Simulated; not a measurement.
What is wrong with this input? (Ta2Si)

The input below was meant for crystalline Ta2Si, with PBE, plane waves and PAW.

```yaml
crystal:
  lattice:
    - [-3.0877629443, 3.0877629443, 2.5236412193]
    - [3.0877629443, -3.0877629443, 2.5236412193]
    - [3.0877629443, 3.0877629443, -2.5236412193]
  atoms:
    - { symbol: Ta, position: [0.66359321, 0.83640679, 0.5] }
    - { symbol: Ta, position: [0.83640679, 0.33640679, 0.17281358] }
    - { symbol: Ta, position: [0.33640679, 0.16359321, 0.5] }
    - { symbol: Ta, position: [0.16359321, 0.66359321, 0.82718642] }
    - { symbol: Si, position: [0.25, 0.25, 0.0] }
    - { symbol: Si, position: [0.75, 0.75, 0.0] }
basis:
  ecutwfc: 420
kpoints:
  mp_grid: { grid: [10, 10, 10] }
hamiltonian:
  xc: pbe
scf:
  occupations: { method: gaussian, width: 0.1 }
output:
  forces: true
  stress: true
  eigenvalues: true
magnetization:
  spin_orbit: true
```

Command:

```bash
dft run input.yaml --threads 1 --pin off --max-ram 2560MiB --backend cpu --events-out ev --progress --plain --runs-dir out
```

From the log:

```text
Error: inconsistent input (magnetization.spin_orbit, magnetization.noncollinear): true requires noncollinear: true — spin–orbit coupling acts on 2-spinor wavefunctions; set both flags
```

Question: Why did this happen?

Answer: The fault is spin-orbit coupling without non-collinear spin. The coupling acts on two-component spinors. The cure is the spin-orbit key removed, as no coupling was intended (to keep it, non-collinear spin must be switched on).

The change to the input:

```diff
-magnetization:
-  spin_orbit: true
```

With the mended input the run converges and gives a largest force of 0.073 eV/Å, a pressure of 2.79 GPa.

Time of the mended run: 19 s on 1 thread of Intel(R) Xeon(R) Processor @ 2.70GHz, on a shared host, peak memory 0.54 GiB.